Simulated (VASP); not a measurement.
Al2O3:

```
Al O
1.0
     1.50084    0.86651    5.76671
    -1.50084    0.86651    5.76671
     0.00000   -1.73302    5.76671
Al O
2 3
Direct
  0.30674 0.30674 0.30674
  0.80706 0.80706 0.80706
  0.19349 0.19349 0.19349
  0.41788 0.41788 0.41788
  0.97183 0.97183 0.97183
```

Measurements of this composition are mostly on another form, of space group No. 167.

- Program: VASP 6.6.1
- Task: single point
- Functional: PBE
- Potentials or basis: VASP PAW PBE potentials, release 64 (Al, O)
- Cutoff: 520 eV
- k mesh: 10 × 10 × 10
- Occupations: fermi-dirac, width 0.05 eV
- Spin: no spin polarisation

On this cell: pressure 7.7 GPa; largest force 0.077 eV/Å; band gap on the k mesh 4.30 eV, direct.

The same run follows on a disturbed copy (atoms moved at random, drawn with an rms of 0.05 Å):

```
Al O
1.0
     1.50084    0.86651    5.76671
    -1.50084    0.86651    5.76671
     0.00000   -1.73302    5.76671
Al O
2 3
Cartesian
  0.0161 -0.0007 5.2721
  0.0273 -0.0181 13.9652
  -0.0131 -0.0015 3.3108
  0.0138 0.0034 7.2551
  0.0135 -0.0381 16.8268
```

**Question.** What changes?

**Answer.** The energy moves by +14.6 meV/atom; pressure 8.6 GPa; largest force 1.267 eV/Å; band gap on the k mesh 4.24 eV, direct.

Forces on the atoms (eV/Å):
```
Al  -0.119 -0.905  0.452
Al  -0.269  0.190 -0.641
O    0.359 -0.136  1.207
O   -0.010 -0.181 -0.729
O    0.039  1.032 -0.288
```

Stress tensor (GPa, compression positive):
```
13.33 -0.01  0.50
-0.01  6.13  0.11
 0.50  0.11  6.39
```

A k mesh can miss the band edges.

Time and hardware: of two timed runs behind this (PBE single point; inputs of 5 atoms), the shorter took 8 min of wall time and the longer 29 min, on one MPI rank of Intel Xeon Platinum 8175M (Skylake/Cascade Lake). Launch command: `mpirun -np 1 vasp_std > vasp.out`. The hosts were shared with other jobs, which can slow a run.
